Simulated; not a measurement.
**AlP: random displacements**

Method: DFT PBE, scalar-relativistic, plane waves, PAW. Settings: plane waves to 420 eV, k-mesh 12×12×4 (Γ-centred), Methfessel–Paxton smearing 0.1 eV. No spin polarisation. Energies are free energies at this smearing, counted from the undisturbed cell; pressure is positive in compression.

The starting cell (as given, not relaxed at this level; this wurtzite form isn't the usual structure):

```xyz
4
Lattice="3.8635 0.0000 0.0000 -1.9317 3.3459 0.0000 0.0000 0.0000 6.3414" Properties=species:S:1:pos:R:3 pbc="T T T"
Al    0.0000    2.2306    0.0004
Al    1.9317    1.1153    3.1712
P     0.0000    2.2306    2.3776
P     1.9317    1.1153    5.5483
```

The atoms are displaced (Å, in the unstrained cell):

```csv
atom,ux,uy,uz
Al1,0.211,-0.375,-0.124
Al2,-0.375,0.351,0.178
P3,-0.097,0.001,0.021
P4,0.260,0.023,-0.075
```

The cell is not strained.

(1) What are the energy change, the stress and the forces?

Results:

(1) ΔE = 494.2 meV/atom; stress (xx, yy, zz, yz, xz, xy; compression positive) (16.98, -0.39, 6.13, -2.11, 9.08, -2.10) GPa; gap on the mesh 0.19 eV.
| atom | Fx (eV/Å) | Fy | Fz |
| --- | --- | --- | --- |
| Al1 | 0.91 | 2.52 | 2.53 |
| Al2 | 4.14 | -2.26 | -0.77 |
| P3 | -3.75 | 2.05 | -1.99 |
| P4 | -1.29 | -2.30 | 0.23 |

Cost: 1 run of about 0.95 core-minutes, on Intel Xeon Processor @ 2.50GHz (Skylake/Cascade Lake) (shared hosts).